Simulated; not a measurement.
MgB2: do energies and stresses tell the same story?

All numbers below come from DFT PBEsol, scalar-relativistic, plane waves, PAW.

Cutoff 420 eV; k points 18×18×12 on the computed 3-atom cell (Γ-centred); Gaussian smearing, width 0.10 eV; no spin polarisation.

Relaxed cell: P6/mmm, a = 3.065 Å, b = 3.065 Å, c = 3.495 Å, α = 90.00°, β = 90.00°, γ = 120.00°, 3 atoms in the primitive cell. Whether it is the stable form of this composition wasn't checked.

Energies at zero smearing and pressures from the stress tensor, at volumes with shape and atoms relaxed:
| V (Å³/atom) | E − E(first) (meV/atom) | P (GPa) |
| --- | --- | --- |
| 8.908 | 0.00 | 10.19 |
| 9.192 | -13.12 | 4.72 |
| 9.476 | -17.18 | -0.02 |
| 9.761 | -13.41 | -4.11 |
| 10.045 | -2.81 | -7.70 |

**Question.** Check P = −dE/dV between neighbouring volumes, and get the bulk modulus from the pressures alone.

**Answer.** With 1 eV/Å³ = 160.2 GPa:
```
middle V (Å³/atom)  −ΔE/ΔV (GPa) mean P (GPa)
             9.050         7.391         7.455
             9.334         2.293         2.353
             9.619        -2.128        -2.066
             9.903        -5.971        -5.904
```

The two differ by 0.07 GPa at most. The mean of two end pressures misses the average over a step by about ΔV² P″/12, up to 0.06 GPa here; with that taken off 0.03 GPa remains, from the smearing term (the stress is the derivative of the free energy), the finite cutoff, the mesh or the relaxation's tolerance. Around V = 9.476 Å³/atom, the two neighbours give B = −V ΔP/ΔV = 9.476 × 8.84 / 0.569 = 147.3 GPa, against B0 = 147.3 GPa from the Birch–Murnaghan fit of the energies.

Wall time of the runs with 3 atoms in the input, where recorded: PBEsol cell relaxation, 13 s; PBEsol fixed-volume relaxation (7 runs), 9.2 to 42 s each; PBEsol single point, 87 s. They ran on one thread of various AMD EPYC, Arm Neoverse and Intel Xeon processors. Launch command of the longest: `dft run input.yaml --threads 1 --pin off --max-ram 2560MiB --backend cpu --events-out ev --progress --plain --runs-dir out`. Each time covers all that its run computed. The hosts were shared, so the times are rough. The program was a development build.
